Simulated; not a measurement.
Crystal: TmGa3.

```
CELL_PARAMETERS angstrom
4.18800 0.00000 0.00000
0.00000 4.18800 0.00000
0.00000 0.00000 4.18800
ATOMIC_POSITIONS crystal
Tm 0.00000 0.00000 0.00000
Ga 0.50000 0.50000 0.00000
Ga 0.50000 0.00000 0.50000
Ga 0.00000 0.50000 0.50000
```

Below is the output of the program for this cell. Logs are shortened: lines on timing, memory, paths and dates and some standing lists are left out, and cuts for length are marked.

```text
Warning: where this run starts from atoms, the 4f shell of Tm (site 0, from 0) starts with a moment of 1.50 μB, by Hund's first rule and in the place of the 2.00 μB that the deck gives it, the electrons of either spin spread evenly over its orbitals. The first iterations hold it so, then one of them chooses the order of the orbitals in the run's own bands; that SCF has its whole band count from the start. To start from spheres of the given moment, with no order chosen, type scf.initial_density.shell_occupations: []
Warning: RAYON_NUM_THREADS=2 ignored (pool sized by the plan → 2); use --threads N
Tm: projections on atomic orbitals take those of the free atom [Kr 4d10] 4f13 5s2 5p6 5d0 6s2, of charge +0.00 (hamiltonian.pseudopotentials.projection_atoms); the dataset's partial waves leave at most 2.0e-4 of an orbital's norm unspanned inside its sphere
scf.n_extra_bands = 10 over 31 filled bands (N_el = 62.0): the run solves 41 bands
Engine: dft, aarch64-unknown-linux-gnu
Pseudopotentials: kind: paw
Pseudopotential: Tm, paw, valence charge 23, recommended cutoff 420 eV (normal), Tm.paw
Pseudopotential: Ga, paw, valence charge 13, recommended cutoff 420 eV (normal), Ga.paw
Functional definition: PBEsol
  exchange = pbesol_x
  correlation = pbesol_c
Crystal: 4 atoms, lattice volume = 73.455 Å³
Basis set: ecut = 420 eV, 1365 PW (Γ), exchange–correlation on 60×60×60 points (8 copies of the dense FFT grid, shifted against one another)
Bands: 41, of which v1, the nominal top of the filled ones, is band 31 counted from 1 (30 counted from 0)
Symmetry: 48 space group operations
Space group: Pm-3m (ITA 221), of the structure as read, at distance tolerance 4.2e-5 Å
Magnetic group: BNS 221.92 (UNI 1594), of the structure as read, at distance tolerance 4.2e-5 Å
k-points: 20 of 343
Non-local potential: Tm, projectors of the file, l = 0: 3, l = 1: 2, l = 2: 2, l = 3: 3
Non-local potential: Ga, projectors of the file, l = 0: 2, l = 1: 2, l = 2: 3, l = 3: 1
PAW form: soft (Blöchl's): semilocal exchange-correlation on the pseudo side does not see the compensation charge
[... 82 lines left out ...]
  E_local      = -10753.710541  (includes V_loc(G=0)·N_el)
  E_nonlocal   = 2745.819904
  E_hartree    = 4786.028061
  E_xc         = -377.315622
  E_vxc        = -377.892624  (∫ρ·V_xc dr)
  E_paw        = -13277.226717  (= ΣΔE_a)
  E_vpaw       = -1849.815250  (= ΣTr[D̂ρ^β])
  E_aug_tail   = -0.000343  (compensation charges beyond the density's cutoff)
  E_ewald      = -7865.412053
  E_core_change = 3.636805  (= ΣΔE_core)
  E_smearing   = -0.090358  (= −TS)
  E_closure    = -0.000000  (closes the sum)
  Σ components = -24027.166503   (vs F -24027.166503, Δ=0.00e0)
--- Forces (eV/Å), atoms counted from 1 ---
  atom   1  Tm    -0.00000000    -0.00000000    -0.00000000
  atom   2  Ga     0.00000000     0.00000000     0.00000000
  atom   3  Ga     0.00000000     0.00000000    -0.00000000
  atom   4  Ga     0.00000000     0.00000000     0.00000000
  max |Σ_I F_I| component: 6.36e-29 eV/Å
--- Stress (GPa, compression-positive) ---
       -1.406116       0.010653       0.010653
        0.010653      -1.406116       0.010653
        0.010653       0.010653      -1.406116
  P = ⅓ Tr σ = -1.4061 GPa (-14.061 kbar)
--- Band table (eV; the first three rows and the last of 88) ---
  k-point 0 ↑: bands = ["-37.3677", "-10.6047", "-10.6003", "-10.6003", "-2.2612", "-2.2479", "-2.2477", "-2.2477", "-2.1346", "-2.1346", "-2.0289", "-2.0288", "-2.0288", "-1.9691", "-1.9691", "-1.8673", "-1.8581", "-1.8581", "-1.8577", "2.1892", "9.4122", "9.4122", "10.8005", "10.8005", "10.8789", "11.2750", "11.3309", "11.3309", "11.4121", "11.7031", "11.7031", "11.8168", "15.8576", "16.1480", "16.1480", "16.1486", "17.4389", "17.4389", "17.4412", "17.7546", "17.7546"]
  k-point 1 ↑: bands = ["-37.3675", "-10.6205", "-10.6027", "-10.6000", "-2.2461", "-2.2433", "-2.2303", "-2.2302", "-2.1284", "-2.1212", "-2.0330", "-2.0251", "-2.0250", "-1.9785", "-1.9689", "-1.8782", "-1.8780", "-1.8764", "-1.8579", "2.3926", "8.3927", "9.5553", "10.8407", "10.8839", "11.0989", "11.2873", "11.3318", "11.3902", "11.4164", "11.6792", "11.7470", "12.1474", "15.4512", "15.4522", "15.5135", "16.1995", "16.5450", "17.9938", "18.5633", "18.5639", "19.8641"]
  k-point 2 ↑: bands = ["-37.3669", "-10.6613", "-10.6021", "-10.5992", "-2.2324", "-2.2066", "-2.1808", "-2.1807", "-2.1138", "-2.0859", "-2.0432", "-2.0176", "-2.0175", "-2.0065", "-1.9690", "-1.9324", "-1.9321", "-1.9015", "-1.8579", "2.9859", "6.7984", "9.9669", "10.9474", "10.9882", "11.1598", "11.2938", "11.3296", "11.4269", "11.4352", "11.5949", "11.6444", "13.2021", "13.7430", "14.8592", "14.8630", "16.3226", "17.5541", "18.0963", "19.0723", "19.0724", "19.8698"]
  k-point 43 ↓: bands = ["-36.8317", "-10.3069", "-10.3054", "-10.3041", "-2.1842", "-2.1734", "-2.1707", "-2.1707", "-2.1186", "-2.1186", "-2.1066", "-2.0321", "-2.0202", "-2.0201", "-1.9994", "-1.9994", "-1.8922", "-1.8921", "-1.8790", "6.3569", "7.0614", "7.0615", "9.0340", "10.3913", "10.5532", "10.5541", "12.2283", "12.2335", "12.2446", "12.2759", "12.5399", "12.5439", "12.5853", "15.8213", "17.9637", "17.9637", "19.3284", "19.3285", "19.6556", "21.7916", "21.7918"]
```

What input gives this log?

Band structure with PBEsol, collinear spin, ferromagnetic start. The files as run (others can give the same):

input.yaml
```yaml
crystal:
  lattice:
    - [4.188, 0.0, 0.0]
    - [0.0, 4.188, 0.0]
    - [0.0, 0.0, 4.188]
  atoms:
    - { symbol: Tm, position: [0.0, 0.0, 0.0], spin: 2.0 }
    - { symbol: Ga, position: [0.5, 0.5, 0.0] }
    - { symbol: Ga, position: [0.5, 0.0, 0.5] }
    - { symbol: Ga, position: [0.0, 0.5, 0.5] }
hamiltonian:
  xc: pbesol
  pseudopotentials: { kind: paw }
magnetization:
  spin_polarized: true
kpoints:
  mp_grid: { grid: [7, 7, 7] }
  band_path:
    path:
      - [[0.0, 0.0, 0.0], [0.0, 0.5, 0.0], [0.5, 0.5, 0.0], [0.0, 0.0, 0.0], [0.5, 0.5, 0.5], [0.0, 0.5, 0.0]]
      - [[0.5, 0.5, 0.0], [0.5, 0.5, 0.5]]
    npoints: 14
scf:
  occupations: { method: fermi_dirac, width: 0.05 }
  n_extra_bands: 10
output:
  forces: true
  stress: true
  eigenvalues: true
  fatbands: true
```

Potentials or basis: built-in PAW.
Run with:
```sh
$ dft run input.yaml --threads 2 --pin off --max-ram 5632MiB --backend cpu --events-out ev --progress --plain --runs-dir out
```

Caveat: the magnetic or orbital state may not be the lowest; spin-orbit coupling is left out, which moves the levels of the heavy elements; without U or exact exchange the f levels are misplaced, which can close gaps and shift moments and volumes; the PAW data sets come from PBE, with cores solved anew for the run's functional, which leaves a small shift of forces and pressure.
